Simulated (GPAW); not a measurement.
Input of a GPAW 26.7.0 run:

The input run.py:

```python
from ase.calculators.mixing import SumCalculator
from ase.eos import EquationOfState
from ase.io import Trajectory, read
from ase.units import GPa
from dftd3.ase import DFTD3
from gpaw import GPAW, PW

atoms = read('AlP.cif')

traj = Trajectory('eos.traj', 'w')
volumes, energies = [], []
for x in [0.94, 0.96, 0.98, 1.0, 1.02, 1.04, 1.06]:
    a = atoms.copy()
    a.set_cell(atoms.cell * x**(1 / 3), scale_atoms=True)
    calc = GPAW(mode=PW(600),
                xc='PBE',
                kpts={'size': (8, 8, 8), 'gamma': True},
                occupations={'name': 'fermi-dirac', 'width': 0.05},
                nbands=11,
                convergence={'density': 1e-05, 'energy': 1e-05},
                maxiter=150,
                txt=f'eos-{x:.2f}.txt')
    a.calc = SumCalculator([calc, DFTD3(method='pbe', damping='d3bj')])
    energies.append(a.get_potential_energy())
    volumes.append(a.get_volume())
    p = -a.get_stress()[:3].mean() / GPa
    calc.write(f'eos-{x:.2f}.gpw')
    traj.write(a)
    print(f'{x:.2f} {volumes[-1]:10.4f} A^3 {energies[-1]:14.6f} eV {p:9.3f} GPa', flush=True)

v0, e0, B = EquationOfState(volumes, energies, eos='birchmurnaghan').fit()
print(f'V0 = {v0:.4f} A^3, E0 = {e0:.6f} eV, B0 = {B / GPa:.2f} GPa')
```

AlP.cif

```cif
data_AlP
_cell_length_a 3.85443906
_cell_length_b 3.85443906
_cell_length_c 3.85443906
_cell_angle_alpha 60.00000000
_cell_angle_beta 60.00000000
_cell_angle_gamma 60.00000000
_space_group_name_H-M_alt 'P1'
_space_group_name_Hall 'P 1'
_space_group_IT_number 1
loop_
_space_group_symop_operation_xyz
'x,y,z'
loop_
_atom_site_label
_atom_site_type_symbol
_atom_site_symmetry_multiplicity
_atom_site_Wyckoff_symbol
_atom_site_fract_x
_atom_site_fract_y
_atom_site_fract_z
_atom_site_occupancy
P1 P 1 a 0.7500000000 0.7500000000 0.7500000000 1
Al1 Al 1 a 0.0000000000 0.0000000000 0.0000000000 1
```

Potentials or basis: GPAW PAW data sets (gpaw-data 1.2.1), pw.

Run with:

```bash
$ OMP_NUM_THREADS=1 python run.py
```

Task: Predict the equilibrium volume.

Result: 20.31 Å³/atom.

Task: What does it give for the pressure derivative of the bulk modulus?

Result: 4.2.

Task: Estimate the bulk modulus.

Result: 89 GPa.

Energy against volume, from the lowest point:
```
volume (Å³/atom)  energy (meV/atom)
          19.031              24.90
          19.436              11.20
          19.841               3.09
          20.246               0.00
          20.651               1.47
          21.056               7.03
          21.461              16.28
```

Zero-point motion and thermal expansion aren't in these numbers.

Run time: the PBE+D3(BJ) equation of state behind this (2 atoms in its input) took 70 s of wall time on one thread of Arm Neoverse V1. The host was shared with other jobs, which can slow a run.
